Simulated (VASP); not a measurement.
# NiO, self-consistent run: which settings are enough?

NiO, Fm-3m (no. 225), 2 atoms in the cell. SCAN; PAW potentials Ni, O (PBE set). VASP 6.6.1.

Wanted: energy within 1 meV/atom; moment within 0.1 μB.

POSCAR:
```
NiO
1.0
    0.0000000000      2.0859016414      2.0859016414
    2.0859016414      0.0000000000      2.0859016414
    2.0859016414      2.0859016414      0.0000000000
Ni O
1 1
Direct
    0.0000000000      0.0000000000      0.0000000000
    0.5000000000      0.5000000000      0.5000000000
```

## Way to the ground state

| Way to the ground state | Energy less reference (meV/atom) | Moment (μB) | Time (s) |
|---|---|---|---|
| plain run (ALGO Normal) | 0.0 | 2.00 | 43 |
| PBE orbitals, then all bands at once (ALGO All, ISEARCH 1) (time of both runs) | 0.0 | 2.00 | 81 |
| PBE orbitals, then ALGO Normal (time of both runs) | 0.0 | 2.00 | 51 |
| ALGO Fast | 0.0 | 2.00 | 53 |
| all bands at once from scratch | 0.0 | 2.00 | 106 |
| PBE orbitals, then damped steps (TIME 0.2) (time of both runs) | 0.0 | 2.00 | 82 |
| PBE orbitals, then damped steps (TIME 0.5) (time of both runs) | 0.0 | 2.00 | 60 |
| linear mixing | 0.0 | 2.00 | 42 |
| slow linear mixing | 0.0 | 2.00 | 58 |
| more empty bands | 0.0 | 2.00 | 76 |
| kinetic-energy density not mixed (LMIXTAU F) | 0.0 | 2.00 | 41 |
| mixer blind to the d or f shells (LMAXMIX 2) | 0.0 | 2.00 | 44 |

## Question

For each series: keep the first row unless others stay within the tolerance and take at least 30 % less time, and then take the fastest.

## Answer

- Way to the ground state: plain run (ALGO Normal)

## The input

INCAR:
```
SYSTEM = NiO
ALGO = Normal
EDIFF = 1E-6
EFERMI = MIDGAP
ENCUT = 580
GGA_COMPAT = .False.
ISIF = 2
ISMEAR = 0
ISPIN = 2
LASPH = .True.
LCHARG = .False.
LMAXMIX = 4
LMIXTAU = .True.
LORBIT = 11
LREAL = .False.
LWAVE = .False.
MAGMOM = 1 0
METAGGA = SCAN
NELM = 100
PREC = Accurate
SIGMA = 0.03
```

KPOINTS:
```
k-points
0
Gamma
  7 7 7
```

Commands:
```
cat potpaw_PBE.64/Ni/POTCAR potpaw_PBE.64/O/POTCAR > POTCAR
mpirun -np 1 vasp_std > vasp.out
```

Limits: one Ni atom in the cell forces ferromagnetic order, where such compounds are often antiferromagnetic.

The chosen input took VASP 6.6.1 43 s on 1 core (AMD EPYC 9R45 (Zen 5)), a shared host.
